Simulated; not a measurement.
# Calculated electric field gradients for NbBr₃O

The cell is a Materials Project structure (computed, not necessarily an observed phase), taken as it stands.

```cif
data_NbBr3O
_symmetry_space_group_name_H-M 'P-42_1m'
_symmetry_Int_Tables_number 113
_cell_length_a 11.8754
_cell_length_b 11.8754
_cell_length_c 3.9384
_cell_angle_alpha 90.000
_cell_angle_beta 90.000
_cell_angle_gamma 90.000
loop_
_atom_site_label
_atom_site_type_symbol
_atom_site_symmetry_multiplicity
_atom_site_Wyckoff_symbol
_atom_site_fract_x
_atom_site_fract_y
_atom_site_fract_z
Nb Nb 4 e 0.1240 0.3760 0.2022
Br5 Br 4 e 0.6034 0.8966 0.7395
Br8 Br 8 f 0.8285 0.1029 0.7471
O O 4 e 0.8855 0.6145 0.7442
```

One atom of each set is listed.

All values are calculated (DFT, r2SCAN, plane waves and PAW, scalar-relativistic, 500 eV cutoff, Γ-centred 2×2×6 k-points, Fermi–Dirac smearing 0.02 eV), not measured.

Conventions: |V_zz| ≥ |V_yy| ≥ |V_xx|, η = (V_xx − V_yy)/V_zz, C_Q = eQV_zz/h.

⁹³Nb: I = 9/2, Q = -320.0 mb; Br-81: I = 3/2, Q = 257.9 mb; O-17: I = 5/2, Q = -25.58 mb. Nuclear quadrupole moments: year-2017 set (Pyykkö).

Problem. What field gradients does the calculation give at each kind of site?

Solution. 

```tsv
site	atoms	first shell	V_xx, V_yy, V_zz (10²¹ V/m²)	η	C_Q (MHz)
Nb	4	2 O at 1.81–2.14 Å, 4 Br at 2.45–2.72 Å	7.57, 11.80, -19.36	0.22	150
Br5	4	2 Nb at 2.72 Å, angle 100°	8.97, 16.61, -25.6	0.30	-160
Br8	8	1 Nb at 2.45 Å	-1.44, -16.22, 17.66	0.84	110
O	4	2 Nb at 1.81–2.14 Å, angle 171°	0.26, 1.01, -1.27	0.59	0.789
```

At Nb V_zz points along its shortest bond, to O (within 3°). At Br5 V_zz stands upright on the plane of its two bonds (within 3°).

The largest force is 0.6 eV/Å, so the atoms aren't at the calculated equilibrium and relaxing them would move these values. Without spin–orbit coupling (the program notes it for Nb) the gradients can shift by some per cent, and by up to a factor of two, as the program warns.

The run behind this (20 atoms in its input) took 3 min of wall time on one thread of Arm Neoverse V2. The command was `dft run input.yaml --threads 1 --pin off --max-ram 2560MiB --backend cpu --events-out ev --progress --plain --runs-dir out`. The host was shared with other jobs. The program was a development build.
